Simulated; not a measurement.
Runs of the program on AgCl (Chlorargyrite). It takes space group Fm-3m (No. 225, cubic). The conventional cell has a = 5.470 Å, b = 5.470 Å, c = 5.470 Å, α = 90.00°, β = 90.00°, γ = 90.00°. Ag (site symmetry m-3m) has 6 Cl at 2.73 Å as nearest neighbours. Cl (site symmetry m-3m) has 6 Ag at 2.73 Å as nearest neighbours.

```tsv
task	level	potentials or basis	k mesh	cutoff (eV)	basis error allowed	gap on the mesh (eV)	pressure (GPa)	V0 of scaled cells (Å³/atom)	B0 (GPa)
equation of state	PBEsol	all-electron LAPW, scalar-relativistic	8 × 8 × 8	-	0.001 eV/atom	-	-	20.21	57
single point	PBE0	all-electron PAW datasets made for the crystal	6 × 6 × 6	290	-	(b)	(c)	-	-
equation of state	r2SCAN	all-electron LAPW, scalar-relativistic	8 × 8 × 8	-	0.001 eV/atom	-	-	(a)	50
single point	HSE06	all-electron PAW datasets made for the crystal	6 × 6 × 6	290	-	2.40	3.7	-	-
```

Alike in all rows: no spin polarisation; cell as given; smearing fermi-dirac 0.05 eV.

Problem. Fill in the values left out.

Solution. (a) 21.32; (b) 3.10; (c) 3.6.

A k mesh can miss the band edges, and the runs leave out spin-orbit coupling on Ag.

Runs at the PBE level aren't shown here.

Wall-clock times with 2 atoms in the input: PBEsol equation of state, 88 s; r2SCAN equation of state, 1.9 min; PBE0 single point, 7.2 min; HSE06 single point, 7.7 min. They ran on one thread of AMD EPYC 7R43 (Zen 3). This isn't a like-for-like benchmark. The hosts were shared with other jobs. The program was a development build.
